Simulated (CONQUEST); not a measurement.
Set up this calculation in CONQUEST 1.3, as the native input.

| Item | Value |
| --- | --- |
| Task | single point |
| Functional | PBE |
| Dispersion | D2 |
| Potentials or basis | PseudoDojo NC PBE, DZP, grid cutoff 150 Ha |
| k mesh | 7 × 7 × 7 |
| Occupations | fermi-dirac, width 0.05 eV |
| Spin | collinear spin, ferromagnetic start |
| Starting moments | [0.0, 1.0] μB |
| Solver | diagonalisation |
| SCF tolerance | 1e-06 |

Crystal: ZnNi.

```
Zn Ni
1.0
     2.90830    0.00000    0.00000
     0.00000    2.90830    0.00000
     0.00000    0.00000    2.90830
Zn Ni
1 1
Cartesian
  1.4542 1.4542 1.4542
  0.0000 0.0000 0.0000
```

One way to write it, as run:

Conquest_input

```
IO.Title ZnNi
IO.Coordinates coords.dat
IO.FractionalAtomicCoords F
IO.Iprint 2
IO.Iprint_init 1
General.NumberOfSpecies 2
General.PseudopotentialType hamann
General.DistanceUnits A
General.DFT_D2 T
AtomMove.TypeOfRun static
AtomMove.FullStress T
Grid.GridCutoff 150
DM.SolutionMethod diagon
Diag.MPMesh T
Diag.GammaCentred T
Diag.MPMeshX 7
Diag.MPMeshY 7
Diag.MPMeshZ 7
Diag.kT 0.00183747
minE.SCTolerance 1e-6
SC.MaxIters 100
IO.AtomChargeOutput T
Spin.SpinPolarised T
Spin.FixSpin F
SC.LinearMixingFactor 0.3
SC.MaxPulay 8
%block ChemicalSpeciesLabel
1 65.390 Zn
2 58.690 Ni
%endblock
%block Zn
Atom.SpinNeUp 10.0000
Atom.SpinNeDn 10.0000
%endblock
%block Ni
Atom.SpinNeUp 9.5000
Atom.SpinNeDn 8.5000
%endblock
```

coords.dat

```
    2.9083000000     0.0000000000     0.0000000000
    0.0000000000     2.9083000000     0.0000000000
    0.0000000000     0.0000000000     2.9083000000
2
  1.4541500000   1.4541500000   1.4541500000 1 T T T
  0.0000000000   0.0000000000   0.0000000000 2 T T T
```

Potentials or basis: PseudoDojo NC PBE, DZP, grid cutoff 150 Ha.

The run is started by

```console
$ Conquest
```

Results of the run:

The pressure is -2.6 GPa and the band gap on the k mesh is none (metal or under the smearing width). The net moment is 0.00 μB per cell. The mulliken charges are Zn -0.13; Ni +0.13 e.

Caveat: the log labels positions in bohr as Å; Mulliken charges move with the basis; the basis of atomic orbitals isn't converged, which shifts pressures, moduli and gaps; pairwise dispersion overbinds metals, which lowers pressure and volume.

Run time: 2.5 min on 1 thread of Intel(R) Xeon(R) Platinum 8488C (Sapphire Rapids), on a shared host, peak memory 0.51 GiB.
